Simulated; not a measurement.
## InGaAs2: course of a relaxation

All numbers below come from DFT PBEsol, scalar-relativistic, plane waves, PAW. Settings: 420 eV cutoff, 12×12×12 k-mesh, Gaussian smearing of 0.10 eV, no spin polarisation.

What was changed: relaxed at 25 GPa.

Other phases may be more stable at this pressure.

Command:

```bash
dft run input.yaml --threads 1 --pin off --max-ram 2560MiB --backend cpu --events-out ev --progress --plain --runs-dir out
```

Input:

```yaml
crystal:
  lattice:
    - [1.9233318204, 1.1104361442, 6.3471244486]
    - [-1.9233318204, 1.1104361442, 6.3471244486]
    - [0.0, -2.2208722884, 6.3471244486]
  atoms:
    - { symbol: In, position: [0.6231240318, 0.6231240318, 0.6231240318] }
    - { symbol: Ga, position: [0.125801117, 0.125801117, 0.125801117] }
    - { symbol: As, position: [0.0063082932, 0.0063082932, 0.0063082932] }
    - { symbol: As, position: [0.4947675579, 0.4947675579, 0.4947675579] }
basis:
  ecutwfc: 420
kpoints:
  mp_grid: { grid: [12, 12, 12] }
hamiltonian:
  xc: pbesol
scf:
  occupations: { method: gaussian, width: 0.1 }
output:
  forces: true
  stress: true
  eigenvalues: true
relax:
  adjacent_minimum: "off"
  f_tol: 0.008
  max_steps: 50
  cell: { stress_tol: 0.08, p_target: 25.0 }
```

F is the free energy. Steps run on the plane waves of an earlier cell, but the last one, and at times one on the way, on a freshly chosen basis, so a repeated geometry can differ a little in energy. The relaxation lowers the enthalpy F + PV at the target pressure, so F itself can rise.

Steps:

| step | F − F(1) (eV) | largest force component (eV/Å) | V (Å³/atom) | P (GPa) |
| --- | --- | --- | --- | --- |
| 1 | 0.0000 | 0.180 | 20.334 | 22.64 |
| 2 | 0.2526 | 0.122 | 19.908 | 25.84 |
| 3 | 0.1941 | 0.012 | 19.999 | 25.04 |
| 4 | 0.1922 | 0.003 | 20.002 | 25.00 |
| 5 | 0.1926 | 0.003 | 20.002 | 25.00 |

Relaxed structure:

```yaml
crystal:
  lattice:
    - [1.90819, 1.10169, 6.34304]
    - [-1.90819, 1.10169, 6.34304]
    - [0.00000, -2.20338, 6.34304]
  atoms:
    - { symbol: In, position: [0.62208, 0.62208, 0.62208] }
    - { symbol: Ga, position: [0.12632, 0.12632, 0.12632] }
    - { symbol: As, position: [0.00722, 0.00722, 0.00722] }
    - { symbol: As, position: [0.49438, 0.49438, 0.49438] }
```

The structure is trigonal, space group R3m (No. 160). The conventional cell has a = 3.816 Å, b = 3.816 Å, c = 19.029 Å, α = 90.00°, β = 90.00°, γ = 120.00°. Around In (site symmetry 3m) lie 4 As at 2.41 to 2.43 Å. Ga (site symmetry 3m) has 4 As at 2.27 to 2.30 Å as nearest neighbours. Around As (site symmetry 3m) lie 1 Ga at 2.27 Å and 3 In at 2.41 Å. Around As (site symmetry 3m) lie 3 Ga at 2.30 Å and 1 In at 2.43 Å.

The run converged. The run took 66 s on 1 thread of AMD EPYC 9R45 96-Core Processor (Zen 5) (shared host), peak memory 0.74 GiB.